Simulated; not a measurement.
Input and command of a calculation (plane waves; scalar-relativistic PAW potentials unless the input names others):

```yaml
crystal:
  lattice:
    - [4.0380706042, 0.0, 0.0]
    - [0.0, 4.0380706042, 0.0]
    - [0.0, 0.0, 4.0380706042]
  atoms:
    - { symbol: Rb, position: [0.0, 0.0, 0.0] }
    - { symbol: Cl, position: [0.5, 0.5, 0.5] }
kpoints:
  mp_grid: { grid: [6, 6, 6] }
hamiltonian:
  xc: pbe
scf:
  occupations: { method: gaussian, width: 0.02 }
  lower_state_search: standard
output:
  forces: true
  eigenvalues: true
  stress: true
```

```bash
dft run input.yaml --threads 1 --pin off --max-ram 2560MiB --backend cpu --events-out ev --progress --plain --runs-dir out
```

Abridged log:
```
Basis set: ecut = 420 eV, 1309 PW (Γ), exchange–correlation on 54×54×54 points (8 copies of the dense FFT grid, shifted against one another)
Bands: 12, of which v1, the nominal top of the filled ones, is band 8 counted from 1 (7 counted from 0)
Symmetry: 48 space group operations
k-points: 20 of 216
SCF iter   1: F=—  HF=-4350.639800 eV  |F-HF|=—  |Δ(HF+E_count)|=         —  Δρ=3.30e-4  dr2=8.57e-5  ethr=1.77e-3  ⟨swp⟩=8.7  Hψ=1758  notcnv=0
SCF iter   2: F=—  HF=-4350.640171 eV  |F-HF|=—  |Δ(HF+E_count)|=   3.71e-4  Δρ=1.24e-4  dr2=6.89e-6  ethr=5.36e-7  ⟨swp⟩=3.4  Hψ=764  notcnv=0
SCF iter   3: F=—  HF=-4350.640208 eV  |F-HF|=—  |Δ(HF+E_count)|=   3.71e-5  Δρ=4.74e-5  dr2=9.25e-7  ethr=4.30e-8  ⟨swp⟩=2.0  Hψ=380  notcnv=0
SCF iter   4: F=-4350.640215 eV  HF=-4350.640215 eV  |F-HF|=7.80e-9  |Δ(HF+E_count)|=   7.23e-6  Δρ=4.94e-6  dr2=2.63e-8  ethr=5.78e-9  ⟨swp⟩=2.0  Hψ=380  notcnv=0
SCF iter   5: F=-4350.640215 eV  HF=-4350.640215 eV  |F-HF|=4.45e-10  |Δ(HF+E_count)|=   1.99e-8  Δρ=1.60e-6  dr2=1.30e-9  ethr=1.65e-10  ⟨swp⟩=2.0  Hψ=381  notcnv=0
SCF iter   6: F=-4350.640215 eV  HF=-4350.640215 eV  |F-HF|=1.55e-11  |Δ(HF+E_count)|=  9.74e-10  Δρ=2.35e-7  dr2=6.72e-11  ethr=8.09e-12  ⟨swp⟩=1.9  Hψ=730  notcnv=0
SCF 1 converged in 6 iterations: F = -4350.640215 eV  dr2 = 6.72e-11
SCF converged after 6 iterations
Free energy (F): -4350.640215 eV
Harris-Foulkes:  -4350.640215 eV  (|F-HF|=1.55e-11)
Internal energy: -4350.640215 eV  (E = F + TS)
E sigma→0 (E₀):  -4350.640215 eV
Fermi energy:    4.350116 eV
--- Forces (eV/Å), atoms counted from 1 ---
  atom   1  Rb     0.00000000     0.00000000     0.00000000
  atom   2  Cl     0.00000000     0.00000000     0.00000000
--- Stress (GPa, compression-positive) ---
       -0.417972       0.000000       0.000000
        0.000000      -0.417972       0.000000
        0.000000       0.000000      -0.417972
  P = ⅓ Tr σ = -0.4180 GPa (-4.180 kbar)
```

Apart from outputs and empty bands, the input differs from a reference run on usual settings in scf.lower_state_search: not typed → "standard"; basis.ecutwfc: 420 → not typed. The reference, at the same geometry (not necessarily relaxed), gave pressure -0.42 GPa, largest force 0.000 eV/Å, gap on the mesh 4.64 eV. This run converged in 6 SCF iterations (reference: 6) with an energy at zero smearing within 0.01 meV/atom of the reference's, pressure -0.42 GPa, largest force 0.000 eV/Å, gap on the mesh 4.64 eV.

It took 1.2 s on 1 thread of Arm Neoverse V1, on a shared host, peak memory 0.28 GiB.